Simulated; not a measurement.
Runs of the program on BiTeBr. The structure is trigonal, space group P3m1 (No. 156). Conventional cell: a = 4.310 Å, b = 4.310 Å, c = 6.808 Å, α = 90.00°, β = 90.00°, γ = 120.00°. Around Bi (site symmetry 3m) lie 3 Te at 3.03 Å and 3 Br at 3.11 Å. Around Te (site symmetry 3m) lie 3 Bi at 3.03 Å. Around Br (site symmetry 3m) lie 3 Bi at 3.11 Å. The cell is a database's computed one.

```csv
task,level,cutoff (eV),basis error allowed,gap on the mesh (eV),pressure (GPa),V0 of scaled cells (Å³/atom),B0 (GPa),largest force (eV/Å)
band structure,PBEsol,194,0.002 eV/atom,1.22,-1.1,-,-,0.11
equation of state,PBEsol,-,0.001 eV/atom,-,-,35.55,43,-
equation of state,LDA,-,0.002 eV/atom,-,-,34.56,(a),-
equation of state,PBEsol,-,0.002 eV/atom,-,-,35.55,43,-
band structure,LDA,194,0.002 eV/atom,(b),-2.2,-,-,0.18
single point,PBEsol,210,0.001 eV/atom,1.22,-1.1,-,-,0.11
```

Alike in all rows: potentials or basis all-electron LAPW, scalar-relativistic; no spin polarisation; cell as given; k mesh 7 × 7 × 4; smearing fermi-dirac 0.05 eV.

Q: Fill in the values left out.

A: (a) 46; (b) 1.15.

Caveats: this functional lacks dispersion, which binds the layers, so the pressure and a relaxed spacing across them are unreliable (some runs); spin-orbit coupling is left out, which as a rule narrows the gap of such compounds by several tenths of an eV (some runs); the cell was scaled at fixed shape and fractional positions, which overstates the stiffness of a crystal with free parameters, most of all of layers and chains (some runs); spin-orbit coupling is left out, which moves the levels of the heavy elements (some runs); an odd mesh through Γ misses points on the zone boundary, where band edges often lie (some runs).

A k mesh can miss the band edges, and the runs leave out spin-orbit coupling on Bi, Br, Te.

Not every run made on this cell is shown here.

Wall times with 3 atoms in the input: LDA band structure, 27 s; PBEsol band structure, 27 s; PBEsol single point, 32 s; LDA equation of state, 3 min; PBEsol equation of state (2 runs), 3.3 to 3.4 min each. They ran on 2 threads of AMD EPYC 7R43 (Zen 3) or Arm Neoverse V2. This isn't a like-for-like benchmark. The hosts were shared, so the times are rough. The program was a development build.
